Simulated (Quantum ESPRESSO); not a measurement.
Runs of Quantum ESPRESSO 7.5 on MoW. Symmetry: Cmmm, No. 65, orthorhombic system. Conventional cell: a = 3.159 Å, b = 4.469 Å, c = 4.487 Å, α = 90.00°, β = 90.00°, γ = 90.00°. Around W (site symmetry mmm) lie 4 W at 2.74 Å and 4 Mo at 2.74 Å. Mo (site symmetry mmm) is surrounded by 4 Mo at 2.74 Å and 4 W at 2.74 Å. The cell comes from a database or a generator and needn't be the stable form of this composition.

```tsv
level	ASE optimiser	dispersion computed by	rVV10 parameter b	gap on the mesh (eV)	pressure (GPa)	relaxed volume (Å³/atom)
PBEsol+D4	FIRE	dftd4 4.3.1 through ASE	-	none	0.0	15.33
PBEsol+D3	FIRE	-	-	none	0.0	(b)
PBEsol+rVV10	FIRE	-	6.3	none	0.0	15.30
PBEsol	BFGS	-	-	none	0.1	(a)
PBEsol+D3(BJ)	LBFGS	-	-	none	0.0	15.22
```

Alike in all rows: task relaxation of cell and atoms; potentials or basis GBRV 1.5 PBEsol; no spin polarisation; cell relaxed; k mesh 8 × 8 × 5; cutoff (eV) 762; smearing fermi-dirac 0.05 eV.

Task: Fill in the values left out.

Result: (a) 15.52; (b) 15.25.

Caveats: pairwise dispersion overbinds metals, which lowers pressure and volume (some runs); rVV10's parameter b was fitted to another functional (some runs).

A k mesh can miss the band edges, and the runs leave out spin-orbit coupling on Mo, W.

A gap of «none» marks a metal or a gap under the smearing width.

Timing: 5 timed runs behind this (inputs of 2 atoms) took 78 s to 5.8 min of wall time each (median 5.3 min), on 2 MPI ranks of Arm Neoverse V2. For example: PBEsol cell relaxation, 78 s; PBEsol+D3(BJ) cell relaxation, 81 s; PBEsol+D3 cell relaxation, 5.3 min; PBEsol+D4 cell relaxation, 5.3 min. This isn't a like-for-like benchmark. The hosts were shared, so the times are rough.
